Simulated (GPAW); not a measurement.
## PdPt: single point with PBEsol

PdPt:

```xyz
2
Lattice="1.3834 0.7987 4.5604 -1.3834 0.7987 4.5604 0.0000 -1.5974 4.5604" Properties=species:S:1:pos:R:3 pbc="T T T"
Pt    0.0033   -0.0074    6.8658
Pd   -0.0315   -0.0075    0.0033
```

The cell comes from a database or a generator and needn't be the stable form of this composition.

The cell isn't the ideal one: atoms moved at random, drawn with an rms of 0.05 Å.

```yaml
Program: GPAW 26.7.0
Task: single point
Functional: PBEsol
Potentials_or_basis: PAW data sets generated in the run's folder for this functional
Cutoff: 600 eV
Basis: pw
k_mesh: 11 × 11 × 11
Occupations: fermi-dirac, width 0.05 eV
Spin: no spin polarisation
Ranks: 4
Maxiter: 150
```

```yaml
Pressure: -5.5 GPa
Largest_force: 0.248 eV/Å
Band_gap_on_the_k_mesh: none (metal or under the smearing width)
```

Forces on the atoms (eV/Å):
```
Pt  -0.087  0.000 -0.233
Pd   0.087  0.000  0.233
```

Stress tensor (GPa, compression positive):
```
-5.02 -0.04  0.06
-0.04 -5.02 -0.03
 0.06 -0.03 -6.32
```

Levels at points of the mesh, in eV from the Fermi level:
```tsv
k point	band 14	band 15	band 16	band 17	band 18	band 19
(0.00, 0.00, 0.00)	-1.35	-1.34	0.02	0.02	0.21	6.47
```

Wall time 3.8 min on 4 MPI ranks on Arm Neoverse V1, with other jobs on the host, peak memory 0.32 GiB a rank.

Caveat: the program warned that so skewed a cell can give wrong results. The run has no spin-orbit coupling, so splittings on Pt are missing.
